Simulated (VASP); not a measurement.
YTl: single point with PBE

Crystal: YTl.

```
Tl Y
1.0
     3.75100    0.00000    0.00000
     0.00000    3.75100    0.00000
     0.00000    0.00000    3.75100
Tl Y
1 1
Cartesian
  0.0000 0.0000 0.0000
  1.8755 1.8755 1.8755
```

```yaml
Program: VASP 6.6.1
Task: single point
Functional: PBE
Potentials_or_basis: VASP PAW PBE potentials, release 64 (Tl_d_GW, Y_sv_GW)
Cutoff: 550 eV
k_mesh: 7 × 7 × 7
Occupations: gaussian, width 0.1 eV
Spin: no spin polarisation
Further_INCAR_settings: ALGO = Fast; EDIFF = 1.00e-06
```

| Item | Value |
| --- | --- |
| Pressure | 2.1 GPa |
| Band gap on the k mesh | none (metal or under the smearing width) |

Levels at points of the mesh, in eV from the Fermi level:
| k point | band 9 | band 10 | band 11 | band 12 | band 13 | band 14 | band 15 | band 16 | band 17 |
| --- | --- | --- | --- | --- | --- | --- | --- | --- | --- |
| (0.00, 0.00, 0.00) | -11.53 | -11.53 | -9.05 | -0.14 | -0.14 | 3.08 | 3.09 | 3.09 | 3.56 |

Wall time 99 s on 1 thread of AMD EPYC 7R43 64-Core Processor (Zen 3), on a shared host, peak memory 0.17 GiB.

Spin-orbit coupling is left out, which matters for the levels of Tl.
